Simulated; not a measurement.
# Two runs on YAs

The cell comes from COD entry 7222977, which wasn't checked; take it as a given geometry. It differs from other determinations.

First run: DFT, PBE, all-electron LAPW, scalar-relativistic.

Command: `dft run input.yaml --threads 1 --pin off --max-ram 2048MiB --backend cpu --events-out ev --progress --plain --runs-dir out` The run took 29 s on 1 thread of Arm Neoverse V1 (shared host).

```yaml
crystal:
  lattice:
    - [0.0, 2.905, 2.905]
    - [2.905, 0.0, 2.905]
    - [2.905, 2.905, 0.0]
  atoms:
    - { symbol: "Y", position: [0.5, 0.5, 0.5] }
    - { symbol: As, position: [0.0, 0.0, 0.0] }
kpoints:
  mp_grid: { grid: [10, 10, 10] }
scf:
  occupations: { method: fermi_dirac, width: 0.05 }
hamiltonian:
  xc: pbe
  pseudopotentials: { kind: all_electron, lapw: { basis_error: 0.001 } }
output:
  forces: true
  stress: true
relax:
  f_tol: 0.005
  max_steps: 80
  cell: {}
```

Result: converged; relaxed volume 24.717 Å³/atom; 20 SCF iterations in all.

The input is then changed:

```diff
@@ -14,4 +14,5 @@
   xc: pbe
   pseudopotentials: { kind: all_electron, lapw: { basis_error: 0.001 } }
+  hubbard: { sites: [{ species: "Y", l: d, u_eff: 5.0 }], double_counting: amf }
 output:
   forces: true
```

Q: What does the second run give?

A: It converged; relaxed volume 24.751 Å³/atom; 20 SCF iterations in all.

The results part of its log:

```
basis re-selected at this cell: Δ(F+E_penalty+E_count) = +2.808e-7 eV, ΔP = -0.000 GPa vs the last step (what re-selecting the basis moved, after the strain that the cell walked since its last selection, with what the two solves' SCF thresholds leave and, on support functions, any second-order correction that the steps lacked; it is no measure of the basis error at this ecutwfc). This SCF's stress stands 1.07e-2 GPa from its target on what of the cell is left free (relax.cell.stress_tol is 5.00e-2 GPa) and its largest allowed force component is 5.26e-31 eV/Å (relax.f_tol is 5.00e-3 eV/Å): within both
SCF converged after 2 iterations
Free energy (F): -153646.527896 eV
Harris-Foulkes:  -153646.527896 eV  (|F-HF|=2.91e-9)
Internal energy: -153646.526666 eV  (E = F + TS)
E sigma→0 (E₀):  -153646.527281 eV
Entropy (-TS):   -0.001230 eV (-0.615 meV/atom)
Fermi energy:    11.825179 eV
--- Per-component energies (eV) ---
  E_band       = -4984.760823
  E_kinetic    = 157899.162376
  E_xc         = -5268.927545
  E_hubbard    = -0.195774  (on-site DFT+U / exact-exchange correction)
  E_vhub       = -0.391380  (the Hubbard potential's part of the band-sum identity)
  E_electrostatic = -306276.565723  (all electrons and nuclei)
  E_smearing   = -0.001230  (= −TS)
  E_closure    = 0.000000  (closes the sum)
  E_atoms      = -153633.990813  (free atoms, spherical and without spin; not in F)
  Σ components = -153646.527896   (vs F -153646.527896, Δ=0.00e0)
  Basis errors (estimates in eV, not in F): energy 3.4e-4 per atom: plane waves 2.9e-4 (1.6e-4 summed), levels above the bands 3.4e-33, relativity 4.4e-8, radial functions 5.2e-5, core shells 5.6e-13; eigenvalues (radial functions only) 7.2e-7; not estimated: angular momenta, meshes, grids; target (lapw.basis_error) 1.0e-3; muffin-tin radii As 1.414 Å, Y 1.413 Å
DFT+U double counting: amf (around mean field; hamiltonian.hubbard.double_counting)
--- Forces (eV/Å), atoms counted from 1 ---
  atom   1  Y      0.00000000    -0.00000000     0.00000000
  atom   2  As    -0.00000000     0.00000000     0.00000000
  max |Σ_I F_I| component: 5.79e-31 eV/Å
--- Stress (GPa, compression-positive) ---
       -0.010714      -0.000000      -0.000000
       -0.000000      -0.010714      -0.000000
       -0.000000      -0.000000      -0.010714
  P = ⅓ Tr σ = -0.0107 GPa (-0.107 kbar)
Occupation matrices written to <dir>
--- Relaxed structure (3 steps of the walk, 2 accepted, 1 SCFs on fresh bases) ---
  F+E_penalty+E_count = -153646.52789624 eV   max|allowed force component| = 5.259e-31 eV/Å   (the final SCF, on the basis selected at the relaxed cell)
  cell:  # Å, volume = 49.5020 Å³
    - [3.821529024671693e-35, 2.9142783565409895, 2.9142783565409895]
    - [2.9142783565409895, -3.821529024671693e-35, 2.9142783565409895]
    - [2.9142783565409895, 2.9142783565409895, 2.5476860164477937e-35]
  atoms:
    - { symbol: Y, position: [0.5, 0.5, 0.5] }
    - { symbol: As, position: [-3.4152504660455176e-48, 2.7479026738297274e-48, 1.962787624164091e-48] }
```
